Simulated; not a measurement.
A 3-atom cell of TiS2 (P-3m1) from a materials database, relaxed with r2SCAN+rVV10. Space group P-3m1 (No. 164), trigonal; conventional cell a = 3.411 Å, c = 5.741 Å, 19.28 Å³ an atom. Around Ti lie 6 S at 2.42 Å; around S lie 3 Ti at 2.42 Å.

```
Ti S
1.0
     2.94777   -1.70544    0.19034
     2.94777    1.70544    0.19034
    -0.37003    0.00000    5.72943
Ti S
1 2
Direct
  0.00000 0.00000 0.00000
  0.33333 0.33333 0.75520
  0.66667 0.66667 0.24480
```

3 runs of the program on this cell differ in the functional (and in the settings that go with it). Levels are in eV from each run's valence top; v1 is the last filled band, c1 the first empty one.

Run A, mean stress 0.0 GPa (compression positive):

| point | v4 | v3 | v2 | v1 | c1 | c2 |
| --- | --- | --- | --- | --- | --- | --- |
| Γ | -3.38 | -0.19 | 0.00 | 0.00 | 1.16 | 1.16 |
| M | -3.32 | -3.21 | -2.97 | -1.90 | 0.86 | 2.43 |
| K | -4.73 | -3.06 | -3.06 | -2.81 | 2.01 | 2.71 |
| A | -3.34 | -2.66 | -0.16 | -0.16 | 1.14 | 1.14 |
| L | -3.37 | -3.27 | -1.60 | -1.58 | 0.61 | 2.41 |
| H | -4.48 | -3.44 | -2.63 | -2.63 | 2.04 | 2.42 |

Run B, mean stress +1.5 GPa (compression positive):

| point | v4 | v3 | v2 | v1 | c1 | c2 |
| --- | --- | --- | --- | --- | --- | --- |
| Γ | -2.90 | -0.15 | 0.00 | 0.00 | 0.42 | 0.42 |
| M | -2.95 | -2.74 | -2.62 | -1.64 | 0.18 | 1.46 |
| K | -4.17 | -2.67 | -2.67 | -2.41 | 1.07 | 1.73 |
| A | -2.86 | -2.40 | -0.15 | -0.15 | 0.40 | 0.40 |
| L | -2.89 | -2.86 | -1.36 | -1.35 | -0.08 | 1.45 |
| H | -3.92 | -3.02 | -2.26 | -2.26 | 1.09 | 1.45 |

Run C, mean stress -5.1 GPa (compression positive):

| point | v4 | v3 | v2 | v1 | c1 | c2 |
| --- | --- | --- | --- | --- | --- | --- |
| Γ | -2.92 | -0.15 | 0.00 | 0.00 | 0.33 | 0.33 |
| M | -3.00 | -2.76 | -2.66 | -1.65 | 0.10 | 1.38 |
| K | -4.23 | -2.69 | -2.69 | -2.43 | 0.97 | 1.66 |
| A | -2.88 | -2.49 | -0.15 | -0.15 | 0.32 | 0.32 |
| L | -2.91 | -2.89 | -1.36 | -1.35 | -0.18 | 1.37 |
| H | -3.97 | -3.07 | -2.27 | -2.27 | 0.99 | 1.35 |

**Question.** Match the runs to LDA, PBE, HSE06.

**Answer.** A is HSE06, B is PBE, C is LDA. In order of the gap: LDA none (overlap 0.18), PBE none (overlap 0.08), HSE06 0.61 eV.

The values are computed, spin-unpolarised, and not measurements.

The program warns that its thresholds are loose for a hybrid's stress.

Where bands overlap, v1 and c1 are numbered by the electron count and aren't everywhere filled or empty.

Where bands overlap the cell is a metal at that level, and these k meshes limit energies, forces and stress. Overlaps of a few tenths of an eV in semilocal functionals can be an artefact that a hybrid or GW lifts.

The meshes of the hybrids are coarse, so their gaps aren't converged to the digits shown.

Run times: 5 timed runs behind this (inputs of 3 atoms) took 3.6 to 74 s of wall time each (median 35 s), on 2 threads of AMD EPYC 7R13 (Zen 3), plus one NVIDIA H100 GPU for one of the runs. Among them: LDA single point, 3.6 s on 2 threads; PBE band structure, 3.7 s on 2 threads; HSE06 single point, 37 s on one NVIDIA H100 GPU, with 2 threads; r2SCAN+rVV10 relaxation, 74 s on 2 threads. Launch command of the longest: `dft run input.yaml --threads 2 --pin off --max-ram 29491MiB --backend cpu --events-out ev --progress --plain --runs-dir out`. This isn't a like-for-like benchmark. The hosts were shared, and the program was a development build.
